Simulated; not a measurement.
# ZrPbO3: do the settings matter for the field gradients?

This input was run with an electronic-structure code:

```yaml
crystal:
  lattice:
    - [4.2952443264, 0.0, 0.0]
    - [0.0, 8.429317, 0.0]
    - [-0.0776751482, 0.0, 8.4438699366]
  atoms:
    - { symbol: Zr, position: [0.531633, 0.746656, 0.748207] }
    - { symbol: Zr, position: [0.531633, 0.253344, 0.748207] }
    - { symbol: Zr, position: [0.550253, 0.753297, 0.246059] }
    - { symbol: Zr, position: [0.550253, 0.246703, 0.246059] }
    - { symbol: Pb, position: [0.043949, 0.0, 0.942356] }
    - { symbol: Pb, position: [0.132844, 0.5, 0.486285] }
    - { symbol: Pb, position: [0.106174, 0.0, 0.469348] }
    - { symbol: Pb, position: [0.126438, 0.5, 0.017721] }
    - { symbol: O, position: [0.004167, 0.77276, 0.759909] }
    - { symbol: O, position: [0.004167, 0.22724, 0.759909] }
    - { symbol: O, position: [0.485499, 0.730035, 0.002861] }
    - { symbol: O, position: [0.488544, 0.0, 0.773739] }
    - { symbol: O, position: [0.459785, 0.5, 0.745] }
    - { symbol: O, position: [0.471809, 0.747275, 0.502125] }
    - { symbol: O, position: [0.505521, 0.0, 0.27192] }
    - { symbol: O, position: [0.471809, 0.252725, 0.502125] }
    - { symbol: O, position: [0.476748, 0.5, 0.26183] }
    - { symbol: O, position: [0.485499, 0.269965, 0.002861] }
    - { symbol: O, position: [0.018637, 0.750005, 0.25674] }
    - { symbol: O, position: [0.018637, 0.249995, 0.25674] }
kpoints:
  mp_grid: { grid: [5, 3, 3] }
scf:
  occupations: { method: fermi_dirac, width: 0.02 }
hamiltonian:
  xc: pbe
  pseudopotentials: { kind: paw, frozen_core: stored }
  dispersion: d3bjatm
output:
  forces: true
  stress: true
  populations: true
  efg: { quadrupole_moments_barn: { Zr: -0.176, O: -0.02558 } }
basis:
  ecutwfc: "22.0 Ry"
```

```sh
dft run input.yaml --threads 1 --pin off --max-ram 3072MiB --backend cpu --events-out ev --progress --plain --runs-dir out
```

It converged. Of its output the block on the nuclei alone is shown, without the SCF iterations, energies, forces and stress (one atom of each set):

```
--- PAW observables at the nuclei: V_zz in 10²¹ V/m², potentials from the cell's mean, atoms counted from 1 ---
  atom   1  Zr V_zz =    +3.940614   η = 0.7855   by run symmetry: allowed   C_q = -16.7699 MHz
            electrostatic potential = -5924.737700 V   contact ρ = none
  atom   3  Zr V_zz =    +3.523667   η = 0.4933   by run symmetry: allowed   C_q = -14.9955 MHz
            electrostatic potential = -5924.847153 V   contact ρ = none
  atom   5  Pb V_zz =   -19.608638   η = 0.7289   by run symmetry: allowed
            electrostatic potential = -17479.203741 V   contact ρ = none
  atom   6  Pb V_zz =   -12.095396   η = 0.1499   by run symmetry: allowed
            electrostatic potential = -17479.182538 V   contact ρ = none
  atom   7  Pb V_zz =   -18.608140   η = 0.6659   by run symmetry: allowed
            electrostatic potential = -17478.968753 V   contact ρ = none
  atom   8  Pb V_zz =   +11.496441   η = 0.5717   by run symmetry: allowed
            electrostatic potential = -17479.081118 V   contact ρ = none
  atom   9  O  V_zz =    +2.142028   η = 0.1419   by run symmetry: allowed   C_q = -1.3249 MHz
            electrostatic potential = -626.031642 V   contact ρ = none
  atom  11  O  V_zz =    +2.267549   η = 0.2188   by run symmetry: allowed   C_q = -1.4025 MHz
            electrostatic potential = -625.953100 V   contact ρ = none
  atom  12  O  V_zz =    +1.414848   η = 0.4857   by run symmetry: allowed   C_q = -0.8751 MHz
            electrostatic potential = -625.801091 V   contact ρ = none
  atom  13  O  V_zz =    -1.012614   η = 0.7991   by run symmetry: allowed   C_q = +0.6263 MHz
            electrostatic potential = -625.856247 V   contact ρ = none
  atom  14  O  V_zz =    +1.802862   η = 0.3491   by run symmetry: allowed   C_q = -1.1151 MHz
            electrostatic potential = -625.932350 V   contact ρ = none
  atom  15  O  V_zz =    +2.135074   η = 0.1135   by run symmetry: allowed   C_q = -1.3206 MHz
            electrostatic potential = -625.767196 V   contact ρ = none
  atom  17  O  V_zz =    +1.513945   η = 0.3881   by run symmetry: allowed   C_q = -0.9364 MHz
            electrostatic potential = -625.751817 V   contact ρ = none
  atom  19  O  V_zz =    +1.904084   η = 0.7897   by run symmetry: allowed   C_q = -1.1777 MHz
            electrostatic potential = -626.158678 V   contact ρ = none
```

Question: Can these gradients be trusted, and how do they compare with a run on standard settings?

Answer: Not as converged values. Against the standard input the change is `hamiltonian.dispersion`: not typed → d3bjatm; `basis.ecutwfc`: not typed → 22.0 Ry. A site carries the number of its first atom; V_zz in 10²¹ V/m².

```tsv
site	V_zz standard	η standard	V_zz here	η here
Zr1	4.05	0.77	3.94	0.79
Zr3	3.51	0.52	3.52	0.49
Pb5	-19.67	0.71	-19.61	0.73
Pb6	-12.18	0.15	-12.10	0.15
Pb8	11.27	0.59	11.50	0.57
O11	2.41	0.17	2.27	0.22
O12	1.53	0.55	1.41	0.49
O13	-1.14	0.74	-1.01	0.80
O14	1.93	0.36	1.80	0.35
O15	2.27	0.06	2.14	0.11
O17	1.62	0.47	1.51	0.39
O19	2.00	0.79	1.90	0.79
```

The largest change of V_zz is on Pb8, from 11.27 to 11.50. In per cent, |V_zz| changes by -3 to 0 on Zr, -1 to +2 on Pb, -11 to -5 on O (all sites that start above 0.5). The table leaves out 2 of the 14 sites, with |V_zz| up to 18.61; their tensors move by 0.13 at most along any direction. The statements above cover all sites. The dispersion term itself leaves the density as it is. At these positions the changed run has forces up to 0.4 eV/Å, so its atoms aren't at their own equilibrium. SCF iterations: 6 and 7. New warnings: cutoff below recommended. In the changed run the cutoff of 299 eV lies below the one recommended for these PAW files, so its values aren't converged ones.

On the reference run: The largest force is 0.3 eV/Å, so the atoms aren't at the calculated equilibrium and relaxing them would move these values. Spin–orbit coupling is left out, which by the program's warning shifts gradients at and beside heavy atoms such as Pb by some per cent, and by up to a factor of two.

Of two timed runs behind this (inputs of 20 atoms), the shorter took 32 s of wall time and the longer 44 s, on one thread of Intel Xeon 6975P-C (Granite Rapids). The hosts were shared, so the times are rough. The program was a development build.
